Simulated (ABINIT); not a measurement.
A run of ABINIT 10.8.3 (patched build) is set up as follows.

File run.abi:

```
# Pseudopotentials
pp_dirpath "./"
pseudos "Cu.GGA_PBE-JTH.xml, O.GGA_PBE-JTH.xml"

# Structure
acell 3*1.0 Angstrom
rprim
     2.3446497600    -1.7133998200     0.0000000000
     2.3446497600     1.7133998200     0.0000000000
    -0.8605499100     0.0000000000     5.0594394800
ntypat 2
znucl 29 8
natom 4
typat 1 1 2 2
xred
     0.0032000000     0.4968000000     0.0000000000
     0.4968000000     0.0032000000     0.5000000000
     0.5714000000     0.4056000000     0.2537000000
     0.4056000000     0.5714000000     0.7537000000
chkprim 0
chksymtnons 0
tolsym 1.0e-6

# Plane-wave basis
ecut 707.496042 eV
pawecutdg 48.0
pawxcdev 0

# k points
kptopt 1
ngkpt 10 10 5
nshiftk 1
shiftk 0.0 0.0 0.0

# Exchange and correlation
ixc 11

# Bands and occupations
nband 30
occopt 3
tsmear 0.05 eV

# SCF cycle
nstep 100
tolvrs 1.0e-9

# Output
iomode 3
prtwf 0
prtden 0
prteig 0
prtebands 0
enunit 2
```

Potentials or basis: JTH PAW PBE v2.0.

The run is started by

```console
$ mpirun --bind-to none -np 4 abinit run.abi > log 2>&1
```

Task: What does it give for the pressure?

Result: 5.5 GPa.

Task: What does it give for the band gap on the k mesh?

Result: None (metal or under the smearing width).

Task: What does it give for the largest force?

Result: 0.773 eV/Å.

Forces in eV/Å, atoms in the order of the input:
```
Cu  -0.639  0.357  0.248
Cu  -0.639 -0.357  0.248
O    0.639  0.299 -0.248
O    0.639 -0.299 -0.248
```

Caveat: the run has no spin polarisation; semilocal functionals often make such compounds metallic where correlation or magnetic order opens a gap, which also shifts bond lengths. With open d or f shells a metallic result of PBE can be an artefact of self-interaction; +U or a hybrid may open a gap.

A run of the PBE single point behind this (4 atoms in its input) took 84 s on 4 MPI ranks of Arm Neoverse V2. The host was shared with other jobs.
